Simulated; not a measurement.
Er, 2 atoms in the cell. Symmetry: P6_3/mmc, No. 194, hexagonal system. The conventional cell has a = 3.559 Å, b = 3.559 Å, c = 5.587 Å, α = 90.00°, β = 90.00°, γ = 120.00°. Er (site symmetry -6m2) has 12 Er at 3.47 to 3.56 Å as nearest neighbours. 

```yaml
Program: an electronic-structure code
Task: single point
Functional: PBEsol
Potentials_or_basis: built-in PAW
Cutoff: "420 eV (not typed: the program's choice for these potentials)"
k_mesh: 9 × 9 × 5
Occupations: fermi-dirac, width 0.05 eV
Spin: collinear spin, ferrimagnetic start
Starting_moments: "[3.0, -1.5] μB"
```

Potentials or basis: built-in PAW.

Launch:

```console
$ dft run input.yaml --threads 2 --pin off --max-ram 5632MiB --backend cpu --events-out ev --progress --plain --runs-dir out
```

Hardware: 2 threads of Arm Neoverse V2, with other jobs on the host.

Task: How long does it take, and how much memory?

Result: It took 5.8 min on 2 threads of Arm Neoverse V2 (shared host), peak memory 2 GiB. Counts: scf iterations 66, plane waves 1177, k points 115, bands 30.
